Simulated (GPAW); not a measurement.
# Al3Cu2 (P-3m1) in GPAW: notebook

One crystal, Al3Cu2, is run at these levels: PBEsol; tasks: relaxation of cell and atoms.

All numbers are computed with GPAW 26.7.0; they aren't measurements. Logs are shortened: lines on timing, memory, paths and dates and some standing lists are left out, and cuts for length are marked. The log counts tension as positive stress, the text compression.

## Step 1: The structure

It takes space group P-3m1 (No. 164, trigonal). The conventional cell has a = 4.092 Å, b = 4.092 Å, c = 4.993 Å, α = 90.00°, β = 90.00°, γ = 120.00°. Cu (site symmetry 3m) is surrounded by 8 Al at 2.44 to 2.55 Å. Al (site symmetry 3m) is surrounded by 5 Cu at 2.44 to 2.55 Å and 3 Al at 2.80 Å. Around Al (site symmetry -3m) lie 6 Cu at 2.49 Å.

The cell comes from a database or a generator and needn't be the stable form of this composition.

## Step 2: Relaxation of cell and atoms, PBEsol, target pressure 5 GPa, at which the enthalpy is minimised

File run.py:

```python
from ase import Atoms
from ase.filters import FrechetCellFilter
from ase.io import write
from ase.optimize import BFGS
from ase.units import GPa
from gpaw import GPAW, PW, setup_paths

setup_paths.insert(0, '.')

atoms = Atoms(['Cu', 'Cu', 'Al', 'Al', 'Al'],
              cell=[[4.0919516368, 0.0, 0.0],
                    [-2.0459758184, 3.5437340685, 0.0],
                    [0.0, 0.0, 4.9927787]],
              scaled_positions=[[0.6666666667, 0.3333333333, 0.16048787],
                                [0.3333333333, 0.6666666667, 0.83951213],
                                [0.6666666667, 0.3333333333, 0.65007465],
                                [0.3333333333, 0.6666666667, 0.34992535],
                                [0.0, 0.0, 0.0]],
              pbc=True)

calc = GPAW(mode=PW(600),
            xc='PBEsol',
            kpts={'size': (5, 5, 4), 'gamma': True},
            occupations={'name': 'fermi-dirac', 'width': 0.05},
            nbands=32,
            convergence={'density': 1e-05, 'forces': 0.0001},
            maxiter=150,
            txt='gpaw.txt')
atoms.calc = calc
opt = BFGS(FrechetCellFilter(atoms, scalar_pressure=5 * GPa), trajectory='relax.traj', logfile='-')
done = opt.run(fmax=0.02, steps=60)
calc.write('gs.gpw')
write('result.traj', atoms)
print('Converged:', done)
print('Cell:', atoms.cell.cellpar().round(4))
print('Volume:', round(atoms.get_volume(), 4))
print(atoms.get_scaled_positions().round(5))
```

Potentials or basis: PAW data sets generated in the run's folder for this functional, pw.

On the command line:

```sh
$ gpaw-setup -f PBEsol Al Cu
$ OMP_NUM_THREADS=1 python run.py
```

gpaw.txt:

```text
__  _  _
 | _ |_)|_||  |
 |__||  | ||/\| - 26.7.0

Input parameters:
  mode=PW(ecut=600.0),
  convergence={'density': 1e-05, 'forces': 0.0001},
  kpts=MonkhorstPack(size=(5, 5, 4), gamma=True),
  maxiter=150,
  nbands=32,
  occupations=Occupations(name='fermi-dirac', width=0.05),
  xc=XC(name='PBEsol')

Diagonalizing LCAO Hamiltonian
Converting LCAO to pw mode

         Cu

             Al
         Al

             Cu
       Al

Atoms  # Å, Bohr magnetons
|   | symbol |         x |        y |        z |    initial magnetic moments |
|---|--------|-----------|----------|----------|-----------------------------|
| 0 |     Cu |  2.045976 | 1.181245 | 0.801280 | ( 0.0000,  0.0000,  0.0000) |
| 1 |     Cu | -0.000000 | 2.362489 | 4.191498 | ( 0.0000,  0.0000,  0.0000) |
| 2 |     Al |  2.045976 | 1.181245 | 3.245679 | ( 0.0000,  0.0000,  0.0000) |
| 3 |     Al | -0.000000 | 2.362489 | 1.747100 | ( 0.0000,  0.0000,  0.0000) |
| 4 |     Al |  0.000000 | 0.000000 | 0.000000 | ( 0.0000,  0.0000,  0.0000) |

Unit cell  # Å
| periodic |         x |        y |        z |  lengths |     angles |
|----------|-----------|----------|----------|----------|------------|
|      yes |  4.091952 | 0.000000 | 0.000000 | 4.091952 |  90.000000 |
|      yes | -2.045976 | 3.543734 | 0.000000 | 4.091952 |  90.000000 |
|      yes |  0.000000 | 0.000000 | 4.992779 | 4.992779 | 120.000000 |

Number of symmetries: 12
Symmetry operations  # r_c * U_cc + t_c -> r_c
|    | kind |            matrix            |
|----|------|------------------------------|
|  0 |  σ   |  1, 1, 0,  0,-1, 0,  0, 0, 1 |
|  1 |  S6  |  1, 1, 0, -1, 0, 0,  0, 0,-1 |
|  2 |  E   |  1, 0, 0,  0, 1, 0,  0, 0, 1 |
|  3 |  C2  |  1, 0, 0, -1,-1, 0,  0, 0,-1 |
|  4 |  C2  |  0, 1, 0,  1, 0, 0,  0, 0,-1 |
|  5 |  C3  |  0, 1, 0, -1,-1, 0,  0, 0, 1 |
|  6 |  S6  |  0,-1, 0,  1, 1, 0,  0, 0,-1 |
|  7 |  σ   |  0,-1, 0, -1, 0, 0,  0, 0, 1 |
|  8 |  σ   | -1, 0, 0,  1, 1, 0,  0, 0, 1 |
[... 222 lines left out ...]
             Cu
       Al

Atoms  # Å, Bohr magnetons
|   | symbol |         x |         y |         z |    initial magnetic moments |
|---|--------|-----------|-----------|-----------|-----------------------------|
| 0 |     Cu |  2.043678 |  1.179918 |  0.800249 | ( 0.0000,  0.0000,  0.0000) |
| 1 |     Cu | -0.000000 |  2.359837 |  4.187477 | ( 0.0000,  0.0000,  0.0000) |
| 2 |     Al |  2.043678 |  1.179918 |  3.241707 | ( 0.0000,  0.0000,  0.0000) |
| 3 |     Al | -0.000000 |  2.359837 |  1.746019 | ( 0.0000,  0.0000,  0.0000) |
| 4 |     Al |  0.000000 | -0.000000 | -0.000000 | ( 0.0000,  0.0000,  0.0000) |
[... 158 lines left out ...]
SCF iterations
|iter     | |      energy | eigst |  dens |force |
|---------|-|-------------|-------|-------|------|
|iter:   1| |  -21.533970 | -3.77 |       |      |
|iter:   2| |  -21.533546 | -5.24 | -2.65 |      |
|iter:   3| |  -21.533075c| -4.86 | -2.77 |      |
|iter:   4| |  -21.533066c| -6.76 | -3.28 |      |
|iter:   5| |  -21.533058c| -5.96 | -3.42 |      |
|iter:   6| |  -21.533058c| -7.82c| -4.43 |      |
|iter:   7| |  -21.533059c| -8.19c| -4.67 |      |
|iter:   8| |  -21.533059c| -8.31c| -5.28c|      |
|iter:   9| |  -21.533059c| -9.71c| -5.74c|-3.81 |
|iter:  10| |  -21.533059c| -9.75c| -6.03c|-4.79c|

Converged in 10 steps
Energy contributions relative to reference atoms: (reference = -109739.344161)

Energy contributions:
  Kinetic:         -20.173443
  Coulomb:          20.156792
  Zero:              0.145355
  External:          0.000000
  Xc:              -21.656838
  Entropy:          -0.009850
  Spinorbit:         0.000000
  ----------------------------
  Free energy:     -21.537984
  Extrapolated:    -21.533059
[... 31 lines left out ...]
Stress tensor  # eV/Ang^3
|         x |         y |         z |
|-----------|-----------|-----------|
| -0.006430 |  0.000000 |  0.000000 |
|  0.000000 | -0.006430 |  0.000000 |
|  0.000000 |  0.000000 | -0.009067 |

Forces  # eV/Ang
|        x |       y |        z |
|----------|---------|----------|
| -0.00000 | 0.00000 | -0.01732 |  # Cu   0
| -0.00000 | 0.00000 |  0.01732 |  # Cu   1
|  0.00000 | 0.00000 | -0.04354 |  # Al   2
| -0.00000 | 0.00000 |  0.04354 |  # Al   3
|  0.00000 | 0.00000 |  0.00000 |  # Al   4
[... 11 lines left out ...]
Atoms  # Å, Bohr magnetons
|   | symbol |         x |        y |         z |    initial magnetic moments |
|---|--------|-----------|----------|-----------|-----------------------------|
| 0 |     Cu |  2.021239 | 1.166963 |  0.789751 | ( 0.0000,  0.0000,  0.0000) |
| 1 |     Cu | -0.000000 | 2.333925 |  4.149009 | ( 0.0000,  0.0000,  0.0000) |
| 2 |     Al |  2.021239 | 1.166963 |  3.203241 | ( 0.0000,  0.0000,  0.0000) |
| 3 |     Al | -0.000000 | 2.333925 |  1.735519 | ( 0.0000,  0.0000,  0.0000) |
| 4 |     Al | -0.000000 | 0.000000 | -0.000000 | ( 0.0000,  0.0000,  0.0000) |

Unit cell  # Å
| periodic |         x |        y |         z |  lengths |     angles |
|----------|-----------|----------|-----------|----------|------------|
|      yes |  4.042477 | 0.000000 |  0.000000 | 4.042477 |  90.000000 |
|      yes | -2.021239 | 3.500888 | -0.000000 | 4.042477 |  90.000000 |
|      yes |  0.000000 | 0.000000 |  4.938760 | 4.938760 | 120.000000 |

Number of symmetries: 12
Symmetry operations  # r_c * U_cc + t_c -> r_c
|    | kind |            matrix            |
|----|------|------------------------------|
|  0 |  σ   |  1, 1, 0,  0,-1, 0,  0, 0, 1 |
|  1 |  S6  |  1, 1, 0, -1, 0, 0,  0, 0,-1 |
|  2 |  E   |  1, 0, 0,  0, 1, 0,  0, 0, 1 |
|  3 |  C2  |  1, 0, 0, -1,-1, 0,  0, 0,-1 |
|  4 |  C2  |  0, 1, 0,  1, 0, 0,  0, 0,-1 |
|  5 |  C3  |  0, 1, 0, -1,-1, 0,  0, 0, 1 |
|  6 |  S6  |  0,-1, 0,  1, 1, 0,  0, 0,-1 |
|  7 |  σ   |  0,-1, 0, -1, 0, 0,  0, 0, 1 |
|  8 |  σ   | -1, 0, 0,  1, 1, 0,  0, 0, 1 |
[... 723 lines left out ...]
Atoms  # Å, Bohr magnetons
|   | symbol |         x |        y |         z |    initial magnetic moments |
|---|--------|-----------|----------|-----------|-----------------------------|
| 0 |     Cu |  2.022108 | 1.167465 |  0.787469 | ( 0.0000,  0.0000,  0.0000) |
| 1 |     Cu | -0.000000 | 2.334929 |  4.155805 | ( 0.0000,  0.0000,  0.0000) |
| 2 |     Al |  2.022108 | 1.167465 |  3.206511 | ( 0.0000,  0.0000,  0.0000) |
| 3 |     Al | -0.000000 | 2.334929 |  1.736763 | ( 0.0000,  0.0000,  0.0000) |
| 4 |     Al | -0.000000 | 0.000000 | -0.000000 | ( 0.0000,  0.0000,  0.0000) |

Unit cell  # Å
| periodic |         x |        y |         z |  lengths |     angles |
|----------|-----------|----------|-----------|----------|------------|
|      yes |  4.044216 | 0.000000 | -0.000000 | 4.044216 |  90.000000 |
|      yes | -2.022108 | 3.502394 | -0.000000 | 4.044216 |  90.000000 |
|      yes | -0.000000 | 0.000000 |  4.943274 | 4.943274 | 120.000000 |

Number of symmetries: 12
Symmetry operations  # r_c * U_cc + t_c -> r_c
|    | kind |            matrix            |
|----|------|------------------------------|
|  0 |  σ   |  1, 1, 0,  0,-1, 0,  0, 0, 1 |
|  1 |  S6  |  1, 1, 0, -1, 0, 0,  0, 0,-1 |
|  2 |  E   |  1, 0, 0,  0, 1, 0,  0, 0, 1 |
|  3 |  C2  |  1, 0, 0, -1,-1, 0,  0, 0,-1 |
|  4 |  C2  |  0, 1, 0,  1, 0, 0,  0, 0,-1 |
|  5 |  C3  |  0, 1, 0, -1,-1, 0,  0, 0, 1 |
|  6 |  S6  |  0,-1, 0,  1, 1, 0,  0, 0,-1 |
|  7 |  σ   |  0,-1, 0, -1, 0, 0,  0, 0, 1 |
|  8 |  σ   | -1, 0, 0,  1, 1, 0,  0, 0, 1 |
[... 203 lines left out ...]
Forces  # eV/Ang
|        x |        y |        z |
|----------|----------|----------|
|  0.00000 |  0.00000 | -0.00277 |  # Cu   0
| -0.00000 | -0.00000 |  0.00277 |  # Cu   1
|  0.00000 | -0.00000 | -0.01345 |  # Al   2
|  0.00000 |  0.00000 |  0.01345 |  # Al   3
|  0.00000 |  0.00000 |  0.00000 |  # Al   4

# Writing to gs.gpw (mode='')
```

Run time: 1.7 min. Hardware: 1 thread of Intel Xeon Platinum 8488C (Sapphire Rapids), shared host; peak memory 0.26 GiB.

What came out:

- Free energy: -21.4974 eV
- Relaxed volume: 14.00 Å³/atom
- Relaxed cell: a = 4.044 Å, b = 4.044 Å, c = 4.943 Å, α = 90.00°, β = 90.00°, γ = 120.00°
- Space group after relaxing (to 0.05 Å): P-3m1 (No. 164)
- Energy change on relaxing (the enthalpy is what falls): +8.2 meV/atom
- Ionic steps: 6
- Pressure after relaxing: 5.0 GPa
- Largest force after relaxing: 0.013 eV/Å
- Band gap on the k mesh: none (metal or under the smearing width)

Forces on the atoms (eV/Å):
```
Cu   0.000  0.000 -0.003
Cu   0.000  0.000  0.003
Al   0.000  0.000 -0.013
Al   0.000  0.000  0.013
Al   0.000  0.000  0.000
```

Stress tensor (GPa, compression positive):
```
4.92 0.00 0.00
0.00 4.92 0.00
0.00 0.00 5.03
```

The path:
```csv
step,energy change (eV),largest force (eV/Å),pressure (GPa),volume (Å³)
1,0.0000,0.0481,0.79,72.40
2,0.0013,0.0435,1.17,72.16
3,0.0453,0.0352,5.21,69.89
4,0.0420,0.0292,5.01,70.00
5,0.0414,0.0229,4.97,70.01
6,0.0412,0.0135,4.96,70.02
```

Final structure:
```cif
data_structure
_symmetry_space_group_name_H-M 'P 1'
_symmetry_Int_Tables_number 1
_cell_length_a 4.0442
_cell_length_b 4.0442
_cell_length_c 4.9433
_cell_angle_alpha 90.000
_cell_angle_beta 90.000
_cell_angle_gamma 120.000
_cell_volume 70.02
loop_
_atom_site_label
_atom_site_type_symbol
_atom_site_fract_x
_atom_site_fract_y
_atom_site_fract_z
_atom_site_occupancy
Cu1 Cu 0.66667 0.33333 0.15930 1
Cu2 Cu 0.33333 0.66667 0.84070 1
Al1 Al 0.66667 0.33333 0.64866 1
Al2 Al 0.33333 0.66667 0.35134 1
Al3 Al 0.00000 0.00000 0.00000 1
```

Caveat: with this Cu data set, volumes or pressures lay over 1.5 % or 2 GPa off other programs in two to four cells of ten; the real-space grid changes only in steps as the cell moves.

## Step 3: Relaxation of cell and atoms, PBEsol, target pressure 10 GPa, at which the enthalpy is minimised

run.py: that of step 2 with these lines changed.

```diff
@@ -29,3 +29,3 @@
 atoms.calc = calc
-opt = BFGS(FrechetCellFilter(atoms, scalar_pressure=5 * GPa), trajectory='relax.traj', logfile='-')
+opt = BFGS(FrechetCellFilter(atoms, scalar_pressure=10 * GPa), trajectory='relax.traj', logfile='-')
 done = opt.run(fmax=0.02, steps=60)
```

Potentials or basis: PAW data sets generated in the run's folder for this functional, pw.

On the command line:

```sh
$ gpaw-setup -f PBEsol Al Cu
$ OMP_NUM_THREADS=1 python run.py
```

Run time: 1.8 min. Hardware: 1 thread of Intel Xeon Platinum 8488C (Sapphire Rapids), shared host; peak memory 0.26 GiB.

Results (log left out):

```yaml
Free_energy: -21.3859 eV
Relaxed_volume: 13.53 Å³/atom
Relaxed_cell: a = 3.997 Å, b = 3.997 Å, c = 4.888 Å, α = 90.00°, β = 90.00°, γ = 120.00°
Space_group_after_relaxing_to_0.05_Å: P-3m1 (No. 164)
Energy_change_on_relaxing_the_enthalpy_is_what_falls: +30.5 meV/atom
Ionic_steps: 6
Pressure_after_relaxing: 10.0 GPa
Largest_force_after_relaxing: 0.013 eV/Å
Band_gap_on_the_k_mesh: none (metal or under the smearing width)
```

Forces in eV/Å, atoms in the order of the input:
```
Cu   0.000  0.000  0.005
Cu   0.000  0.000 -0.005
Al   0.000  0.000 -0.013
Al   0.000  0.000  0.013
Al   0.000  0.000  0.000
```

Step by step:
```
step  energy change (eV)  largest force (eV/Å)  pressure (GPa)  volume (Å³)
   1              0.0000                0.0481            0.79        72.40
   2              0.0038                0.0466            1.63        71.88
   3              0.1749                0.0566           10.84        67.29
   4              0.1507                0.0460            9.97        67.66
   5              0.1512                0.0405            9.99        67.65
   6              0.1523                0.0135           10.02        67.63
```

Final structure:
```cif
data_structure
_symmetry_space_group_name_H-M 'P 1'
_symmetry_Int_Tables_number 1
_cell_length_a 3.9970
_cell_length_b 3.9970
_cell_length_c 4.8880
_cell_angle_alpha 90.000
_cell_angle_beta 90.000
_cell_angle_gamma 120.000
_cell_volume 67.63
loop_
_atom_site_label
_atom_site_type_symbol
_atom_site_fract_x
_atom_site_fract_y
_atom_site_fract_z
_atom_site_occupancy
Cu1 Cu 0.66667 0.33333 0.15853 1
Cu2 Cu 0.33333 0.66667 0.84147 1
Al1 Al 0.66667 0.33333 0.64801 1
Al2 Al 0.33333 0.66667 0.35199 1
Al3 Al 0.00000 0.00000 0.00000 1
```

Levels at points of the mesh, in eV from the Fermi level:
```tsv
k point	band 12	band 13	band 14	band 15	band 16	band 17	band 18	band 19
(0.00, 0.00, 0.00)	-4.00	-3.96	-0.33	-0.33	1.31	1.31	2.84	3.10
(0.00, 0.00, 0.50)	-4.54	1.13	1.13	1.19	1.19	1.61	2.52	2.53
```

Caveat: with this Cu data set, volumes or pressures lay over 1.5 % or 2 GPa off other programs in two to four cells of ten; the real-space grid changes only in steps as the cell moves.

## Step 4: Relaxation of cell and atoms, PBEsol, target pressure 20 GPa, at which the enthalpy is minimised

run.py: that of step 3 with these lines changed.

```diff
@@ -29,3 +29,3 @@
 atoms.calc = calc
-opt = BFGS(FrechetCellFilter(atoms, scalar_pressure=10 * GPa), trajectory='relax.traj', logfile='-')
+opt = BFGS(FrechetCellFilter(atoms, scalar_pressure=20 * GPa), trajectory='relax.traj', logfile='-')
 done = opt.run(fmax=0.02, steps=60)
```

On the command line:

```sh
$ gpaw-setup -f PBEsol Al Cu
$ OMP_NUM_THREADS=1 python run.py
```

It took 1.8 min on 1 thread of Intel Xeon Platinum 8488C (Sapphire Rapids), shared host; peak memory 0.25 GiB.

The run converged. Its results:

- Free energy: -21.0324 eV
- Relaxed volume: 12.77 Å³/atom
- Relaxed cell: a = 3.921 Å, b = 3.921 Å, c = 4.795 Å, α = 90.00°, β = 90.00°, γ = 120.00°
- Space group after relaxing (to 0.05 Å): P-3m1 (No. 164)
- Energy change on relaxing (the enthalpy is what falls): +101.1 meV/atom
- Ionic steps: 6
- Pressure after relaxing: 20.2 GPa
- Largest force after relaxing: 0.015 eV/Å
- Band gap on the k mesh: none (metal or under the smearing width)

Forces on the atoms (eV/Å):
```
Cu   0.000  0.000 -0.015
Cu   0.000  0.000  0.015
Al   0.000  0.000 -0.011
Al   0.000  0.000  0.011
Al   0.000  0.000  0.000
```

Step by step:
```csv
step,energy change (eV),largest force (eV/Å),pressure (GPa),volume (Å³)
1,0.0000,0.0481,0.79,72.40
2,0.0111,0.0527,2.58,71.33
3,0.5734,0.0960,21.86,63.33
4,0.4894,0.0791,19.83,63.98
5,0.4944,0.0712,19.95,63.94
6,0.5054,0.0149,20.21,63.84
```

Final structure:
```yaml
crystal:
  lattice:
    - [3.92099, 0.00000, 0.00000]
    - [-1.96050, 3.39568, 0.00000]
    - [0.00000, 0.00000, 4.79475]
  atoms:
    - { symbol: Cu, position: [0.66667, 0.33333, 0.15801] }
    - { symbol: Cu, position: [0.33333, 0.66667, 0.84199] }
    - { symbol: Al, position: [0.66667, 0.33333, 0.64723] }
    - { symbol: Al, position: [0.33333, 0.66667, 0.35277] }
    - { symbol: Al, position: [0.00000, 0.00000, 0.00000] }
```

Levels at points of the mesh, in eV from the Fermi level:
| k point | band 12 | band 13 | band 14 | band 15 | band 16 | band 17 | band 18 | band 19 |
| --- | --- | --- | --- | --- | --- | --- | --- | --- |
| (0.00, 0.00, 0.00) | -4.18 | -4.15 | -0.39 | -0.39 | 1.35 | 1.35 | 3.16 | 3.34 |
| (0.00, 0.00, 0.50) | -4.78 | 1.14 | 1.14 | 1.15 | 1.15 | 1.54 | 2.68 | 2.68 |

Caveat: with this Cu data set, volumes or pressures lay over 1.5 % or 2 GPa off other programs in two to four cells of ten; the real-space grid changes only in steps as the cell moves.

## Step 5: Relaxation of cell and atoms, PBEsol, target pressure 30 GPa, at which the enthalpy is minimised

run.py: that of step 4 with these lines changed.

```diff
@@ -29,3 +29,3 @@
 atoms.calc = calc
-opt = BFGS(FrechetCellFilter(atoms, scalar_pressure=20 * GPa), trajectory='relax.traj', logfile='-')
+opt = BFGS(FrechetCellFilter(atoms, scalar_pressure=30 * GPa), trajectory='relax.traj', logfile='-')
 done = opt.run(fmax=0.02, steps=60)
```

On the command line:

```sh
$ gpaw-setup -f PBEsol Al Cu
$ OMP_NUM_THREADS=1 python run.py
```

Wall time 2.4 min (1 thread of Intel Xeon Platinum 8488C (Sapphire Rapids), shared host); peak memory 0.26 GiB.

It converged, with:

```
Free energy                                            : -20.5981 eV
Relaxed volume                                         : 12.21 Å³/atom
Relaxed cell                                           : a = 3.863 Å, b = 3.863 Å, c = 4.724 Å, α = 90.00°, β = 90.00°, γ = 120.00°
Space group after relaxing (to 0.05 Å)                 : P-3m1 (No. 164)
Energy change on relaxing (the enthalpy is what falls) : +187.9 meV/atom
Ionic steps                                            : 8
Pressure after relaxing                                : 29.8 GPa
Largest force after relaxing                           : 0.008 eV/Å
Band gap on the k mesh                                 : none (metal or under the smearing width)
```

Forces on the atoms (eV/Å):
```
Cu   0.000  0.000 -0.008
Cu   0.000  0.000  0.008
Al   0.000  0.000  0.006
Al   0.000  0.000 -0.006
Al   0.000  0.000  0.000
```

Stress tensor (GPa, compression positive):
```
29.87  0.00  0.00
 0.00 29.87  0.00
 0.00  0.00 29.76
```

The path:
```tsv
step	energy change (eV)	largest force (eV/Å)	pressure (GPa)	volume (Å³)
1	0.0000	0.0481	0.79	72.40
2	0.0217	0.0588	3.56	70.78
3	0.6461	0.1011	23.54	62.83
4	0.9939	0.1100	30.98	60.77
5	0.9485	0.0980	30.05	61.01
6	0.9355	0.0805	29.78	61.07
7	0.9283	0.0286	29.62	61.11
8	0.9394	0.0084	29.83	61.05
```

Final structure:
```
CELL_PARAMETERS angstrom
3.86287 0.00000 0.00000
-1.93143 3.34534 0.00000
0.00000 0.00000 4.72406
ATOMIC_POSITIONS crystal
Cu 0.66667 0.33333 0.15712
Cu 0.33333 0.66667 0.84288
Al 0.66667 0.33333 0.64626
Al 0.33333 0.66667 0.35374
Al 0.00000 0.00000 0.00000
```

Levels at points of the mesh, in eV from the Fermi level:
| k point | band 11 | band 12 | band 13 | band 14 | band 15 | band 16 | band 17 | band 18 | band 19 | band 20 |
| --- | --- | --- | --- | --- | --- | --- | --- | --- | --- | --- |
| (0.00, 0.00, 0.00) | -4.91 | -4.32 | -4.30 | -0.43 | -0.43 | 1.39 | 1.39 | 3.42 | 3.53 | 5.97 |
| (0.00, 0.00, 0.50) | -4.96 | -4.96 | 1.11 | 1.11 | 1.18 | 1.18 | 1.50 | 2.82 | 2.82 | 2.82 |

Caveat: with this Cu data set, volumes or pressures lay over 1.5 % or 2 GPa off other programs in two to four cells of ten; the real-space grid changes only in steps as the cell moves; the volume moved by over 15 % at a fixed basis, so the end points are rough.

## Step 6: Overview

| cell | target pressure | gap on the mesh (eV) | pressure (GPa) | largest force (eV/Å) |
| --- | --- | --- | --- | --- |
| relaxed to 5 GPa | 5 GPa | none | 5.0 | 0.01 |
| relaxed to 10 GPa | 10 GPa | none | 10.0 | 0.01 |
| relaxed to 20 GPa | 20 GPa | none | 20.2 | 0.01 |
| relaxed to 30 GPa | 30 GPa | none | 29.8 | 0.01 |

Alike in all rows: task relaxation of cell and atoms; level PBEsol; potentials or basis PAW data sets generated in the run's folder for this functional, pw; no spin polarisation; k mesh 5 × 5 × 4; cutoff (eV) 600; smearing fermi-dirac 0.05 eV.

Caveats: with this Cu data set, volumes or pressures lay over 1.5 % or 2 GPa off other programs in two to four cells of ten; the real-space grid changes only in steps as the cell moves; the volume moved by over 15 % at a fixed basis, so the end points are rough (some runs).

Total energies depend on the potentials used, so only differences within one code and one set of settings carry meaning.
